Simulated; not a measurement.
Runs of the program on CrAgO2. The structure is trigonal, space group R-3m (No. 166). The conventional cell has a = 2.985 Å, b = 2.985 Å, c = 18.510 Å, α = 90.00°, β = 90.00°, γ = 120.00°. Around Ag (site symmetry -3m) lie 2 O at 2.07 Å. Cr (site symmetry -3m) is surrounded by 6 O at 2.00 Å. Around O (site symmetry 3m) lie 3 Cr at 2.00 Å and 1 Ag at 2.07 Å.

```tsv
task	level	cutoff (eV)	gap on the mesh (eV)	pressure (GPa)	moment (μB)	V0 of scaled cells (Å³/atom)	B0 (GPa)	largest force (eV/Å)
band structure	PBEsol	373	0.51	(b)	3.00	-	-	0.67
band structure	r2SCAN	373	1.46	(a)	3.00	-	-	0.57
equation of state	r2SCAN	-	-	-	-	11.91	178	-
band structure	LDA	373	0.34	-9.6	3.00	-	-	0.76
equation of state	PBEsol	-	-	-	-	11.67	181	-
equation of state	LDA	-	-	-	-	11.27	201	-
```

Alike in all rows: potentials or basis all-electron LAPW, scalar-relativistic; spin collinear, ferromagnetic start; cell as given; k mesh 10 × 10 × 10; smearing fermi-dirac 0.05 eV; basis error allowed 0.002 eV/atom.

Q: Estimate the missing entries.

A: (a) 0.1; (b) -3.4.

Caveats: a cell with one magnetic atom can't hold antiferromagnetic order, which such compounds often take (some runs); the cell was scaled at fixed shape and fractional positions, which overstates the stiffness of a crystal with free parameters, most of all of layers and chains (some runs).

A k mesh can miss the band edges, and the runs leave out spin-orbit coupling on Ag.

Not every run made on this cell is shown here.

Wall-clock times with 4 atoms in the input: PBEsol band structure, 62 s; LDA band structure, 69 s; r2SCAN band structure, 84 s; LDA equation of state, 6.8 min; PBEsol equation of state, 6.9 min; r2SCAN equation of state, 9.8 min. They ran on 4 threads of Intel Xeon at 2.7 GHz. The times give a sense of scale, and aren't a controlled comparison. The hosts were shared with other jobs. The program was a development build.
